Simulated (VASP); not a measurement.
The system is YSb.

```
Sb Y
1.0
     0.00000    3.09500    3.09500
     3.09500    0.00000    3.09500
     3.09500    3.09500    0.00000
Sb Y
1 1
Direct
  0.00000 0.00000 0.00000
  0.50000 0.50000 0.50000
```

```yaml
Program: VASP 6.6.1
Task: relaxation of cell and atoms
Functional: PBEsol
Dispersion: D3(BJ)
Potentials_or_basis: VASP PAW PBE potentials, release 64 (Sb, Y_sv)
Cutoff: 600 eV
k_mesh: 8 × 8 × 8
Occupations: fermi-dirac, width 0.05 eV
Spin: no spin polarisation
```

At the start: pressure -4.5 GPa; volume 29.65 Å³/atom.

Where does the relaxation end?

Over 3 steps the energy falls by 31.7 meV/atom and the volume is 27.53 Å³/atom (-7.1 %); space group Fm-3m (No. 225, to 0.05 Å).

The path:
```csv
step,energy change (eV),largest force (eV/Å),pressure (GPa),volume (Å³)
1,0.0000,0.0000,-4.50,59.29
2,-0.0340,0.0000,3.75,52.43
3,-0.0634,0.0000,0.00,55.06
```

Final structure:
```xyz
2
Lattice="0.0000 3.0195 3.0195 3.0195 0.0000 3.0195 3.0195 3.0195 0.0000" Properties=species:S:1:pos:R:3 pbc="T T T"
Sb    0.0000    0.0000    0.0000
Y     3.0195    3.0195    3.0195
```

Caveat: the PAW data sets were made with another functional, which shifts forces and pressure a little; pairwise dispersion overbinds metals, which lowers pressure and volume.

The PBEsol+D3(BJ) cell relaxation behind this (2 atoms in its input) took 80 s of wall time on one MPI rank of Intel Xeon Platinum 8259CL (Skylake/Cascade Lake). Launch command: `mpirun -np 1 vasp_std > vasp.out`. The host was shared, so the time is rough.
